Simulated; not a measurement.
# BaAlGeH: from the start to rest

Wanted: the geometry at rest of BaAlGeH (a database entry, slightly rescaled), relaxing cell and atoms, and its electronic structure there.

All numbers below are computed with an electronic-structure code (DFT, PBE, no spin polarisation, plane waves, PAW).

**1. The system as given**

It takes space group P3m1 (No. 156, trigonal). The conventional cell has a = 4.395 Å, b = 4.395 Å, c = 5.276 Å, α = 90.00°, β = 90.00°, γ = 120.00°. Around Ba (site symmetry 3m) lie 3 H at 2.63 Å. Al (site symmetry 3m) has 1 H at 1.75 Å as nearest neighbours. Ge (site symmetry 3m) is surrounded by 3 Al at 2.58 Å. Around H (site symmetry 3m) lie 1 Al at 1.75 Å.

Symmetry-reduced, conventional setting; the input below types the cell that was run:

```cif
data_structure
_symmetry_space_group_name_H-M 'P3m1'
_symmetry_Int_Tables_number 156
_cell_length_a 4.3947
_cell_length_b 4.3947
_cell_length_c 5.2759
_cell_angle_alpha 90.000
_cell_angle_beta 90.000
_cell_angle_gamma 120.000
_cell_volume 88.24
loop_
_atom_site_label
_atom_site_type_symbol
_atom_site_symmetry_multiplicity
_atom_site_Wyckoff_symbol
_atom_site_fract_x
_atom_site_fract_y
_atom_site_fract_z
_atom_site_occupancy
Ba1 Ba 1 a 0.00000 0.00000 0.00000 1
Al1 Al 1 b 0.33333 0.66667 0.53950 1
Ge1 Ge 1 c 0.66667 0.33333 0.45510 1
H1 H 1 b 0.33333 0.66667 0.87030 1
```

The first density is read from a saved solution for the starting cell.

**2. The walk to rest**

The input, input.yaml:

```yaml
crystal:
  lattice:
    - [2.197327, 3.80588, 0.0]
    - [-2.197327, 3.80588, 0.0]
    - [0.0, 0.0, 5.275863]
  atoms:
    - { symbol: Ba, position: [0.0, 0.0, 0.0] }
    - { symbol: Al, position: [0.66667, 0.66666, 0.5395] }
    - { symbol: Ge, position: [0.33333, 0.33334, 0.4551] }
    - { symbol: H, position: [0.66667, 0.66666, 0.8703] }
  symmetry: { tolerance: 0.0003 }
kpoints:
  mp_grid: { grid: [8, 8, 6], shift: [0, 0, 0] }
magnetization:
  spin_polarized: false
scf:
  occupations: { method: fermi_dirac }
  lower_state_search: "off"
hamiltonian:
  pseudopotentials: { kind: paw }
  xc: pbe
basis:
  ecutwfc: 420
  fft_grid_basis: typed
relax:
  max_steps: 60
  cell: { p_target: 0.0 }
output:
  forces: true
  stress: true
  eigenvalues: true
  bader: true
  populations: true
  elf: true
  write_potential: true
  volumetric_format: npy
  dos:
    e_range: [-12, 8]
    de: 0.05
    projected: { site_lists: { Al: [Al], Ba: [Ba], Ge: [Ge], H: [H] } }
  write_density: true
checkpoint:
  read: saved_state
```

Started as:

```bash
$ dft run input.yaml --threads 2 --pin off --max-ram 3584MiB --backend cpu --events-out ev --progress --plain --runs-dir out
```

Q: Predict the outcome of this session. Wanted: moves; energy gained; largest move; cell; volume; pressure at the end; gap; least direct gap; Bader charges.

The runs gave:

| quantity | value |
| --- | --- |
| moves | 2 |
| energy gained | 1.3 meV/atom |
| largest move | 0.02 Å (Ge) |
| space group (0.01 Å), before / after | P3m1 / P3m1 |
| cell | a = 4.372 Å, b = 4.372 Å, c = 5.237 Å, α = 90.00°, β = 90.00°, γ = 60.00° |
| volume | 21.68 Å³/atom (-1.7 %) |
| pressure at the end | 0.01 GPa |
| formation energy (elements from separate runs) | -0.53 eV/atom |
| gap (mesh) | 0.82 eV, indirect |
| least direct gap | 1.20 eV |
| Bader charges | Ba +1.23, Al +1.58, Ge -2.01, H -0.79 e |

The volume shrank by 1.7 %, and the largest move of an atom is 0.02 Å apart from the change of the cell; the energy fell by 1.3 meV per atom. With 6 symmetry operations imposed, the end may be a saddle point towards distortions that break them. It is gapped: 0.82 eV, with the least direct gap at 1.20 eV. Gaps from semilocal functionals tend to lie below the measured ones. Against the elements' reference phases (Ba bcc, Al fcc, Ge diamond, H2 molecule; separate runs with the same functional) the formation energy is -0.53 eV per atom, so it holds against falling apart into elements. Al loses most charge (+1.58 e on average) and Ge gains most (-2.01 e).

The run behind this (4 atoms in its input) took 57 s on 2 threads of Arm Neoverse V1. The host was shared, so the time is rough. The program was a development build.
